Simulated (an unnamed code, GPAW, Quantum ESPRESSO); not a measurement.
**Fitting the PBEsol energy curve of HfPbO3**

```cif
data_structure
_symmetry_space_group_name_H-M 'Pm-3m'
_symmetry_Int_Tables_number 221
_cell_length_a 4.1555
_cell_length_b 4.1555
_cell_length_c 4.1555
_cell_angle_alpha 90.000
_cell_angle_beta 90.000
_cell_angle_gamma 90.000
_cell_volume 71.76
loop_
_atom_site_label
_atom_site_type_symbol
_atom_site_symmetry_multiplicity
_atom_site_Wyckoff_symbol
_atom_site_fract_x
_atom_site_fract_y
_atom_site_fract_z
_atom_site_occupancy
Pb1 Pb 1 a 0.00000 0.00000 0.00000 1
Hf1 Hf 1 b 0.50000 0.50000 0.50000 1
O1 O 3 c 0.50000 0.50000 0.00000 1
```

The cell comes from a database or a generator and needn't be the stable form of this composition.

The cell was scaled at fixed shape and fractions and run with Quantum ESPRESSO, GBRV 1.5 PBEsol, cutoff 612 eV; PBEsol, k mesh 7 × 7 × 7 on the cell of 5 atoms, fermi-dirac occupations of 0.05 eV, no spin polarisation, no spin-orbit coupling. Energies are those that the program minimises, any entropy of the smearing included.

```tsv
V (Å³/atom)	energy over the lowest row (meV/atom)
13.4903	7.08
13.7773	?
14.0644	0.00
14.3514	6.26
14.6384	18.13
14.9254	35.00
15.2125	56.37
```

**Question.** Fit the third-order Birch-Murnaghan form, give V0, B0 and B′, and predict the energy left open.

**Answer.** With y = (V0/V)^(2/3), E = E0 + (9 V0 B0/16) [(y - 1)³ B′ + (y - 1)² (6 - 4y)]. Least squares through the rows shown give V0 = 13.9205 Å³/atom, E0 = -0.82 meV, B0 = 179.7 GPa (1 eV/Å³ = 160.218 GPa) and B′ = 4.49, with a largest miss of 0.03 meV. At V = 13.7773 the form with these constants gives 0.02 meV; the run gave 0.04 meV an atom. Other set-ups at this level, from all their volumes (Å³/atom, GPa): GPAW, PAW data sets generated for this functional: V0 14.023, B0 179.5; the unnamed code, all-electron LAPW, scalar-relativistic: V0 13.979, B0 176.3.

Wall times with 5 atoms in the input: PBEsol equation of state in the unnamed code, 97 s on 4 threads of Arm Neoverse V2. The hosts were shared, and the unnamed code was a development build. Quantum ESPRESSO was version 7.5.
